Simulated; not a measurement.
Field gradients of Sr₃ScB₃O₉ from run to run

Cell of run 1: a COD entry, its atoms then relaxed with PBE in this cell.

Space group R-3:H (No. 148); a = 12.1350, c = 9.1840 Å, γ = 120.00°.

```csv
site,Wyckoff,site symmetry,x,y,z
Sr,18f,1,0.7070,0.8038,0.6419
Sc7,3b,-3.,0.0000,0.0000,0.5000
Sc8,3a,-3.,0.0000,0.0000,0.0000
B,18f,1,0.1936,0.1370,0.7667
O15,18f,1,0.4889,0.7009,0.5277
O21,18f,1,0.6718,0.5984,0.5189
O27,18f,1,0.0528,0.1652,0.3807
```

One atom of each set is listed; the run and its k-mesh use a cell of 32 atoms with edges of 7.65, 7.65, 7.65 Å.

All runs are DFT with the program (plane waves and PAW, scalar-relativistic unless spin–orbit coupling is named, Γ-centred meshes, Fermi–Dirac smearing where given) in this cell.

Run 1: PBE, atoms relaxed; 420 eV, 3×3×3 k-points, smearing 0.02 eV.
Run 2: r2SCAN, at the relaxed atoms; 500 eV, 3×3×3 k-points, smearing 0.02 eV.
Run 3: PBE with spin–orbit coupling, at the relaxed atoms; 420 eV, 3×3×3 k-points, smearing 0.02 eV.
Run 4: PBE, gradients read without the response of the cores, at the relaxed atoms; 420 eV, 3×3×3 k-points, smearing 0.02 eV.

| run | Sr V_zz (η) | B V_zz (η) | O15 V_zz (η) | O21 V_zz (η) | O27 V_zz (η) |
| --- | --- | --- | --- | --- | --- |
| 1 | -4.41 (0.51) | 2.56 (0.17) | -5.83 (0.76) | -6.20 (0.45) | -5.58 (0.80) |
| 2 | ? | ? | ? | ? | ? |
| 3 | -4.41 (0.51) | 2.56 (0.17) | -5.83 (0.76) | -6.20 (0.45) | -5.58 (0.80) |
| 4 | -4.30 (0.51) | 2.63 (0.17) | -5.99 (0.76) | -6.37 (0.46) | -5.73 (0.81) |

V_zz in 10²¹ V/m²; 5 of the 7 sets of like atoms are followed.

**Question.** Estimate the row of run 2.

**Answer.** Sr: -4.52 (0.53); B: 2.69 (0.17); O15: -6.03 (0.77); O21: -6.33 (0.47); O27: -5.71 (0.78). It lies nearest to run 4, from whose tensors on these sites it differs by 0.23 at most (largest principal value of the difference, on Sr). Taken one at a time, the functional (r2SCAN with its higher cutoff) moves the tensors on these sites by up to 0.24 (largest principal value of the change, on O15), the response of the cores by 0.17 (O27), spin–orbit coupling by 0.00.

In run 2 the atoms aren't at the calculated equilibrium (largest force 0.36 eV/Å).

Cost: 4 timed runs behind this (inputs of 32 atoms) needed 39 s to 8.6 min of wall time each, on one thread of Arm Neoverse V2. Launch command: `dft run input.yaml --threads 1 --pin off --max-ram 3072MiB --backend cpu --events-out ev --progress --plain --runs-dir out`. The hosts were shared, and the program was a development build.
